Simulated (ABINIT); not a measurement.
MnAlGe, 6 atoms in the cell. The typed cell holds 6 atoms: a = 3.914 Å, b = 3.914 Å, c = 5.933 Å, α = 90.00°, β = 90.00°, γ = 90.00°.  The cell isn't the ideal one: atoms moved at random, drawn with an rms of 0.05 Å.

| Quantity | Value |
| --- | --- |
| Program | ABINIT 10.8.3 (patched build) |
| Task | single point |
| Functional | PBE |
| Potentials or basis | JTH PAW PBE v2.0 |
| Cutoff | 707 eV |
| k mesh | 7 × 7 × 5 |
| Occupations | fermi-dirac, width 0.05 eV |
| Spin | collinear spin, ferromagnetic start |
| Starting moments | [0.0, 0.0, 4.0, 4.0, 0.0, 0.0] μB |
| Fine-grid cutoff | 1306.15 eV |

Potentials or basis: JTH PAW PBE v2.0.

Command:

```sh
$ mpirun --bind-to none -np 4 abinit run.abi > log 2>&1
```

Hardware: 4 MPI ranks on Arm Neoverse V2, with other jobs on the host.

Problem. Estimate the wall time of this run.

Solution. Run time: 14 min on 4 MPI ranks on Arm Neoverse V2 (shared host), peak memory 1.6 GiB a rank. Counts: scf iterations 30, mpi ranks 4, k points 123, bands 41, plane waves 3921.
